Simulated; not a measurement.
YbAs: band structure with PBEsol

YbAs:

```
Yb As
1.0
     0.00000    2.84900    2.84900
     2.84900    0.00000    2.84900
     2.84900    2.84900    0.00000
Yb As
1 1
Direct
  0.00000 0.00000 0.00000
  0.50000 0.50000 0.50000
```

* Program: an electronic-structure code
* Task: band structure
* Functional: PBEsol
* Potentials or basis: built-in PAW
* Cutoff: 420 eV (not typed: the program's choice for these potentials)
* k mesh: 6 × 6 × 6
* Occupations: fermi-dirac, width 0.05 eV
* Spin: non-collinear spin, ferromagnetic start, spin-orbit coupling
* Starting moments: [[0.577, 0.577, 0.577], [0.0, 0.0, 0.0]] μB
* Path: [["G", "X", "W", "K", "G", "L", "U", "W", "L", "K"], ["U", "X"]]
* Points for each segment of the path: 14

```
Pressure               : -0.5 GPa
Band gap on the k mesh : none (metal or under the smearing width)
Net moment             : 0.00 μB per cell
Absolute moment        : 0.00 μB per cell
```

Levels at the corners of the path, in eV from the Fermi level:
```
point  band 38  band 39  band 40  band 41  band 42  band 43
    Γ     1.59     1.59     1.59     2.61     2.61     2.61
    X     0.31     0.31     0.31     0.48     0.48     4.09
    W    -0.24    -0.17    -0.17     4.08     4.08     4.19
    K    -0.22    -0.08    -0.08     2.36     2.36     5.54
    Γ     1.59     1.59     1.59     2.61     2.61     2.61
    L    -0.25    -0.22    -0.22     4.54     4.54     5.44
    U    -0.22    -0.08    -0.08     2.36     2.36     5.54
    W    -0.24    -0.17    -0.17     4.08     4.08     4.19
    L    -0.25    -0.22    -0.22     4.54     4.54     5.44
    K    -0.22    -0.08    -0.08     2.36     2.36     5.54
    U    -0.22    -0.08    -0.08     2.36     2.36     5.54
    X     0.31     0.31     0.31     0.48     0.48     4.09
```

Moments on the atoms (μB; x, y, z):
```
Yb  0.00 0.00 0.00
As  0.00 0.00 0.00
```

It took 70 s on 2 threads of Arm Neoverse V1, on a shared host, peak memory 0.61 GiB.

Caveat: without U or exact exchange the f levels are misplaced, which can close gaps and shift moments and volumes; the PAW data sets come from PBE, with cores solved anew for the run's functional, which leaves a small shift of forces and pressure; the starting moments weren't kept; the thresholds are loose for stress. The state reached can hang on the start; a lower one may exist.
